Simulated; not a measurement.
TaRu:

```
Ta Ru
1.0
     3.05300    0.00000    0.00000
     0.00000    3.05300    0.00000
     0.00000    0.00000    3.38900
Ta Ru
1 1
Direct
  0.50000 0.50000 0.50000
  0.00000 0.00000 0.00000
```

Base run:

```yaml
Program: an electronic-structure code
Functional: r2SCAN
Potentials_or_basis: built-in PAW
Cutoff: 500 eV
Density_cutoff: 2000 eV
k_mesh: 9 × 9 × 8
Occupations: fermi-dirac, width 0.05 eV
Spin: no spin polarisation
```

Its results: band gap on the k mesh none (metal or under the smearing width); pressure -1.2 GPa.

Problem. The run is repeated on the same cell with these changes: functional from r2SCAN to PBEsol; cutoff from 500 eV to 420 eV; density cutoff from 2000 eV to 1680 eV. What comes out?

Solution. Band gap on the k mesh none (metal or under the smearing width); pressure -5.1 GPa.

Caveats: the PAW data sets come from PBE, with cores solved anew for the run's functional, which leaves a small shift of forces and pressure.

Not every run made on this cell is shown here.

Run times: of two timed runs behind this (inputs of 2 atoms), the shorter took 2.6 s of wall time and the longer 5.4 s, on 1 to 2 threads of AMD EPYC 7R13 (Zen 3) or Intel Xeon at 2.3 GHz. Of these: PBEsol band structure, 2.6 s on 2 threads. The hosts were shared, and the program was a development build.
